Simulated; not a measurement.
A series in volume ratio on LaSi

Plane-wave density functional theory, PAW datasets, Gaussian smearing 0.05 eV: equation of state, the given cell scaled in volume with shape and atoms relaxed at each volume. The results are calculated, by an electronic-structure code.

The cell before it is scaled or strained (space group Cmcm, No. 63):
```
LaSi
1.0
      2.2933    -6.7322     0.0000
      2.2933     6.7322     0.0000
      0.0000     0.0000     6.6390
La Si
4 4
Direct
  0.27520 0.72480 0.25000
  0.72480 0.27520 0.75000
  0.55140 0.44860 0.25000
  0.44860 0.55140 0.75000
  0.09130 0.90870 0.93710
  0.90870 0.09130 0.06290
  0.90870 0.09130 0.43710
  0.09130 0.90870 0.56290
```

Settings of every row: paw set soft_2; functional PBE; spin treatment none; moment partition spheres; spin axis none; wave cutoff 420 eV; k mesh 8x8x4; symmetry use detected.

Atom hubbard u: 0 on all atoms.

Limits: the cell comes from a prototype or a list of computed structures and needn't be the stable phase.

| row | volume ratio | V (Å³/atom) | pressure (GPa) | energy above given cell (meV per atom) |
| --- | --- | --- | --- | --- |
| 1 | 0.945 | 24.215 | ? | ? |
| 2 | 0.96 | 24.6 | 2.752 | 8.52 |
| 3 | 0.98 | 25.112 | 1.322 | 2.09 |
| 4 | 1 | 25.625 | 0.001 | 0 |
| 5 | 1.02 | 26.137 | -1.238 | 1.97 |
| 6 | 1.04 | 26.65 | -2.372 | 7.75 |
| 7 | 1.07 | 27.418 | -3.882 | 22.81 |
| 8 | 1.1 | 28.187 | -5.171 | 44.59 |

Question: what pressure and energy above given cell should row 1 give?

Worked fit of pressure. Take u = (V_r/V)^(2/3) − 1 with V_r = 26.137 Å³ an atom, which is twice the finite (Eulerian) strain; such expansions in the strain, on which the Birch-Murnaghan equation of state is built, carry the rest volume and the bulk modulus. The shown rows have u = 0.04123, 0.02703, 0.01328, 0, -0.01287, -0.0314, -0.04909. Least squares give pressure = −1.2366 + 90.524 × u + 178.03 × u² − 680.1 × u³ GPa; a parabola predicts inner rows, each left out in turn, worse (root mean square 0.018 against 0.006 GPa). The rows lie off it by 0.001, -0.005, 0.006, -0.001, -0.001, 0.000, 0.000 (root mean square 0.003 GPa). The pressure vanishes at u = 0.0133, or V = 25.62 Å³ an atom, and there the bulk modulus with shape and atoms relaxed is B = −V dP/dV = (2/3)(1 + u) dP/du = 64.1 GPa. The withheld row has u = 0.05224, so the fit gives −1.2366 + 90.524 × (0.05224) + 178.03 × (0.05224)² − 680.1 × (0.05224)³ = 3.881 GPa.

The calculation gave 3.903 GPa. The fit lies 0.022 GPa (0.24 % of the column's range) below it; its largest miss of a shown row is 0.006 GPa. This row lies beyond the range of the fit.

Worked fit of energy above given cell. Take u = (V_r/V)^(2/3) − 1 with V_r = 26.137 Å³ an atom, which is twice the finite (Eulerian) strain; such expansions in the strain, on which the Birch-Murnaghan equation of state is built, carry the rest volume and the bulk modulus. The shown rows have u = 0.04123, 0.02703, 0.01328, 0, -0.01287, -0.0314, -0.04909. Least squares give energy above given cell = 2.005 − 301.25 × u + 11328.1 × u² − 4331 × u³ meV per atom; a parabola predicts inner rows, each left out in turn, worse (root mean square 0.12 against 0.058 meV per atom). The rows lie off it by -0.02, 0.04, 0.01, -0.03, -0.02, 0.04, -0.01, a smooth pattern that one more power would take up: the form is only approximate. Its lowest point lies at u = 0.0134, or V = 25.62 Å³ an atom, and the curvature there gives the bulk modulus with shape and atoms relaxed, B = (4/9)(1 + u)² E″(u)/V = 63.7 GPa. The withheld row has u = 0.05224, so the fit gives 2.005 − 301.25 × (0.05224) + 11328.1 × (0.05224)² − 4331 × (0.05224)³ = 16.56 meV per atom.

The calculation gave 16.46 meV per atom. The fit lies 0.10 meV per atom (0.22 % of the column's range) above it; its largest miss of a shown row is 0.04 meV per atom. This row lies beyond the range of the fit.

Wall times with 8 atoms in the input, where recorded: PBE fixed-volume relaxation (7 runs), 38 to 48 s each; PBE single point, 67 s. They ran on 4 threads of Arm Neoverse V1. Launch command: `dft run input.yaml --threads 4 --pin off --max-ram 8192MiB --backend cpu --events-out ev --progress --plain --runs-dir out`. The times give a sense of scale, and aren't a controlled comparison. The hosts were shared, and the program was a development build.
